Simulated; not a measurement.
Y4OsBr4 (C2/c) from a database of computed structures, relaxed with r2SCAN. It is monoclinic, C2/c (No. 15); conventional cell a = 12.655 Å, b = 12.488 Å, c = 6.595 Å, β = 90.8°, 28.95 Å³ an atom. Y has 2 Os at 2.90–2.91 Å and 4 Br at 2.97–3.13 Å; Y has 2 Os at 2.90–2.91 Å and 4 Br at 2.96–3.12 Å; Os has 8 Y at 2.90–2.91 Å and 2 Os at 3.30 Å; Br has 4 Y at 2.97–3.12 Å; Br has 4 Y at 2.96–3.13 Å.

```cif
data_structure
_symmetry_space_group_name_H-M 'C2/c'
_symmetry_Int_Tables_number 15
_cell_length_a 12.6548
_cell_length_b 12.4880
_cell_length_c 6.5951
_cell_angle_alpha 90.000
_cell_angle_beta 90.784
_cell_angle_gamma 90.000
_cell_volume 1042.15
loop_
_atom_site_label
_atom_site_type_symbol
_atom_site_symmetry_multiplicity
_atom_site_Wyckoff_symbol
_atom_site_fract_x
_atom_site_fract_y
_atom_site_fract_z
_atom_site_occupancy
Y1 Y 8 f 0.42466 0.67546 0.01071 1
Y2 Y 8 f 0.17371 0.07570 0.00982 1
Os1 Os 4 e 0.50000 0.50540 0.75000 1
Br1 Br 8 f 0.38142 0.80305 0.40682 1
Br2 Br 8 f 0.69637 0.88720 0.59505 1
```

4 runs of a PAW code on this cell differ in the functional (and in the settings that go with it). Levels are in eV from each run's valence top; v1 is the last filled band, c1 the first empty one.

Run A, mean stress +0.6 GPa (compression positive):
```tsv
point	v5	v3	v1	c1	c2	c3
Γ	-0.86	-0.82	-0.03	0.71	0.80	0.99
C	-1.14	-0.73	0.00	0.76	0.87	0.90
M₂	-2.09	-0.64	-0.59	0.82	0.82	1.00
```

Run B, mean stress -0.2 GPa (compression positive):
```tsv
point	v5	v3	v1	c1	c2	c3
Γ	-0.92	-0.87	-0.02	1.34	1.45	1.65
C	-1.22	-0.74	0.00	1.45	1.49	1.54
M₂	-2.32	-0.65	-0.60	1.44	1.44	1.64
```

Run C, mean stress 0.0 GPa (compression positive):
```tsv
point	v5	v3	v1	c1	c2	c3
Γ	-0.85	-0.79	-0.03	0.94	1.03	1.25
C	-1.11	-0.70	0.00	1.01	1.08	1.15
M₂	-2.13	-0.62	-0.57	1.05	1.05	1.24
```

Run D, mean stress -0.2 GPa (compression positive):
```tsv
point	v5	v3	v1	c1	c2	c3
Γ	-0.92	-0.87	-0.02	2.04	2.16	2.37
C	-1.23	-0.74	0.00	2.16	2.20	2.25
M₂	-2.34	-0.65	-0.60	2.15	2.15	2.35
```

**Question.** Match the runs to PBE, r2SCAN, HSE06, PBE0.

**Answer.** A is PBE, B is HSE06, C is r2SCAN, D is PBE0. In order of the gap: PBE 0.70, r2SCAN 0.93, HSE06 1.33, PBE0 2.03 eV.

Calculated for a static, non-magnetic cell.

No spin-orbit coupling is included; it can move band edges with weight on the heavy atoms by tenths of an eV.

The stress of a hybrid is loosely converged in these runs.

The meshes of the hybrids are coarse, so their gaps aren't converged to the digits shown.

Wall times with 18 atoms in the input: r2SCAN single point, 11 s; PBE band structure, 23 s; PBE relaxation, 49 s; r2SCAN relaxation, 56 s; HSE06 single point, 99 s; PBE0 single point, 2.1 min. They ran on one NVIDIA H100 GPU, with 4 threads of AMD EPYC 7R13 (Zen 3). The times give a sense of scale, and aren't a controlled comparison. The hosts were shared, so the times are rough. The program was a development build.
